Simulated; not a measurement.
GaIr: zone-centre modes

Computed with DFT PBE, scalar-relativistic, plane waves, PAW. Cutoff 420 eV, 20×20×20 k-points (Γ-centred), Fermi-Dirac smearing of 0.15 eV. No spin polarisation. Phonons by linear response, acoustic sum rule imposed.

Relaxed structure:
```xyz
2
Lattice="3.0576 0.0000 0.0000 0.0000 3.0576 0.0000 0.0000 0.0000 3.0576" Properties=species:S:1:pos:R:3 pbc="T T T"
Ga    0.0000    0.0000    0.0000
Ir    1.5288    1.5288    1.5288
```

It was relaxed at this level from a cell as deposited in COD. In a metal, frequencies depend on the k mesh and the smearing, soft modes most. Spin–orbit coupling is left out, which matters for heavy elements.

Optical modes at Γ:
```
frequency (THz)  degeneracy
           5.00           3
```

All 3 optical modes at Γ are real: no displacement of atoms at fixed cell lowers the energy to second order. Strains and modes at other wave vectors aren't tested by this run.

Run time: the PBE phonon run behind this took 1.8 min on one thread of Arm Neoverse V1, with a peak memory of 1.4 GiB. The host was shared, so the time is rough. The program was a development build.
